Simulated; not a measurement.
**Calculated gradients around a point defect for Li3AlH6 with potassium replacing Li**

Defect: potassium replacing Li, neutral cell, 40 atoms; a supercell of Li3AlH6 (space group R-3) built from a structure deposited in the COD, with the ions relaxed around the defect (PBE).

```yaml
crystal:
  lattice:
    - [-4.03559, -2.32995, 6.34200]
    - [4.03559, -2.32995, 6.34200]
    - [0.00000, 4.65989, 6.34200]
  atoms:
    - { symbol: K, position: [0.13971, 0.88618, 0.36182] }
    - { symbol: Li, position: [0.67760, 0.39588, 0.85730] }
    - { symbol: Li, position: [0.36202, 0.19627, 0.88486] }
    - { symbol: Li, position: [0.88029, 0.67605, 0.36706] }
    - { symbol: Li, position: [0.87616, 0.37323, 0.20540] }
    - { symbol: Li, position: [0.37353, 0.87941, 0.67490] }
    - { symbol: Li, position: [0.34793, 0.59854, 0.12469] }
    - { symbol: Li, position: [0.79341, 0.11692, 0.66756] }
    - { symbol: Li, position: [0.13025, 0.31200, 0.62466] }
    - { symbol: Li, position: [0.62505, 0.80320, 0.12679] }
    - { symbol: Li, position: [0.63327, 0.12432, 0.30993] }
    - { symbol: Li, position: [0.11939, 0.62831, 0.81326] }
    - { symbol: Al, position: [0.25791, 0.26400, 0.25250] }
    - { symbol: Al, position: [0.73466, 0.74947, 0.76151] }
    - { symbol: Al, position: [0.99728, 0.99691, 0.97947] }
    - { symbol: Al, position: [0.51049, 0.48821, 0.50505] }
    - { symbol: H, position: [0.73209, 0.56109, 0.35956] }
    - { symbol: H, position: [0.21509, 0.07751, 0.85228] }
    - { symbol: H, position: [0.37864, 0.70182, 0.57600] }
    - { symbol: H, position: [0.89116, 0.16143, 0.12378] }
    - { symbol: H, position: [0.57024, 0.34443, 0.73157] }
    - { symbol: H, position: [0.09688, 0.79345, 0.15610] }
    - { symbol: H, position: [0.77454, 0.92725, 0.12280] }
    - { symbol: H, position: [0.28180, 0.42638, 0.64575] }
    - { symbol: H, position: [0.11721, 0.84650, 0.82987] }
    - { symbol: H, position: [0.65642, 0.26594, 0.43927] }
    - { symbol: H, position: [0.89996, 0.18822, 0.78886] }
    - { symbol: H, position: [0.45590, 0.61854, 0.27560] }
    - { symbol: H, position: [0.02872, 0.21357, 0.39203] }
    - { symbol: H, position: [0.52211, 0.67403, 0.85646] }
    - { symbol: H, position: [0.38424, 0.06569, 0.15592] }
    - { symbol: H, position: [0.87910, 0.54189, 0.66992] }
    - { symbol: H, position: [0.16840, 0.40706, 0.03945] }
    - { symbol: H, position: [0.69161, 0.87851, 0.52381] }
    - { symbol: H, position: [0.48312, 0.33299, 0.12087] }
    - { symbol: H, position: [0.92968, 0.83137, 0.68235] }
    - { symbol: H, position: [0.15077, 0.46761, 0.34059] }
    - { symbol: H, position: [0.59137, 0.95756, 0.85131] }
    - { symbol: H, position: [0.34618, 0.12331, 0.46178] }
    - { symbol: H, position: [0.79578, 0.60493, 0.98730] }
```

Sites (sets of like atoms) are named by element and the number of their first atom in this list.

The defect sits at fractional position (0.1397, 0.8862, 0.3618).

Computed with an electronic-structure code: DFT, PBE, plane waves and PAW, scalar-relativistic, 420 eV cutoff, Γ-centred 3×3×3 k-points, Fermi–Dirac smearing 0.01 eV.

Conventions: |V_zz| ≥ |V_yy| ≥ |V_xx|, η = (V_xx − V_yy)/V_zz, C_Q = eQV_zz/h.

Moments used: Q(39K) = 60.30 mb; Q(2H) = 2.858 mb; Q(7Li) = -40.10 mb; Q(27Al) = 146.6 mb.

The last gradient column comes from a run on the pure host: its own cell of 20 atoms at the same lattice, PBE, 5×5×5 k-points, ions relaxed with PBE. Small differences can come from the two k-meshes.

(1) What gradients do the nuclei at and around the defect feel?

Answers

(1) The run is not spin-polarised.

```tsv
site	atoms alike	distance (Å)	V_zz (10²¹ V/m²)	η	C_Q (MHz)	V_zz (η) in the pure host
K	1	0.00	-1.77	0.41	-2.59	Li -0.048 (0.57)
H36	1	2.23	0.65	0.30	0.045	0.59 (0.24)
H22	1	2.27	0.70	0.17	0.048	0.59 (0.11)
H29	1	2.39	0.59	0.20	0.041	0.59 (0.24)
H31	1	2.40	0.64	0.21	0.044	0.59 (0.24)
H28	1	2.42	0.63	0.23	0.044	0.59 (0.11)
H19	1	2.57	0.77	0.11	0.053	0.59 (0.11)
H20	1	2.76	0.60	0.33	0.041	0.59 (0.11)
Li7	1	2.98	0.085	0.86	-0.082	-0.048 (0.57)
Al13	1	3.14	-1.01	0.62	-3.59	-0.42 (0.00)
Al16	1	3.27	-1.15	0.88	-4.09	0.64 (0.00)
Al14	1	3.43	-0.75	0.63	-2.67	-0.42 (0.00)
H21	1	4.69	0.55	0.18	0.038	0.59 (0.11)
Li2	1	5.38	0.10	0.93	-0.098	-0.048 (0.57)
```

The nearest sites are listed, then the nearest (where missing) and the farthest of each element, and those where the tensor moves most: 14 of 40 sites, with |V_zz| up to 0.96 on the others.

Against the pure host, among the host's own atoms, the gradient tensor moves most on Al16 at 3.27 Å, by 1.04 along its most changed direction (V_zz from 0.64 to -1.15, now along another axis); on Li2, the farthest listed (5.38 Å), it moves by 0.08. On Al16 the largest value lies along another axis than in the host, so the two V_zz can't be compared directly.

The impurity has 7 H at 2.23–2.76 Å.

The defect repeats with the cell of 40 atoms, so it feels its images. H21 and Li2 lie about as near to a second image as to the first, so V_zz and η there (zeros too) aren't those beside a lone defect. With these PAW files V_zz is typically within 2 to 3 % of all-electron values, but misses above 10 % occur on Li. Where η is near 1 the sign of V_zz means little.

Time and hardware: of two timed runs behind this (inputs of 20 to 40 atoms), the shorter needed 14 s of wall time and the longer 3.3 min, on 1 to 4 threads of Arm Neoverse N1 or Arm Neoverse V2. Launch command of the longer: `dft run input.yaml --threads 1 --pin off --max-ram 2560MiB --backend cpu --events-out ev --progress --plain --runs-dir out`. The machines were shared with other jobs. The program was a development build.
